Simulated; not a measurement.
# TaAs2: iterations to self-consistency

The calculation used DFT PBE, scalar-relativistic, plane waves, PAW.

```
Ta As
1.0
     4.68375   -1.70995    0.00000
     4.68375    1.70995    0.00000
    -3.87457    0.00000    6.77027
Ta As
2 4
Direct
  0.84251 0.84251 0.80384
  0.15749 0.15749 0.19616
  0.13975 0.13975 0.52784
  0.86025 0.86025 0.47216
  0.59435 0.59435 0.89408
  0.40565 0.40565 0.10592
```

```
plane-wave cutoff : 420 eV
Γ-centred k-mesh  : 12×12×6
occupation rule   : Gaussian smearing, 0.1 eV
spin treatment    : unpolarised
```

Each run starts from superposed atomic densities and uses the program's default quasi-Newton mixer with a history of 8 with its automatic preconditioner, at most 120 iterations and the default threshold on the density residual; only the mixing step differs.

```csv
mixing step,iterations,converged,"density residual (eV) at iterations 1, 3, 5"
0.02,11,yes,1.5 0.16 0.0087
0.05,11,yes,1.5 0.14 0.0043
0.6,10,yes,1.5 0.055 0.0023
0.8,10,yes,1.5 0.053 0.0022
1,10,yes,1.5 0.058 0.0021
```

Cost: 5 runs of about 6.4 core-minutes in all, on Intel Xeon Processor @ 2.70GHz (shared hosts).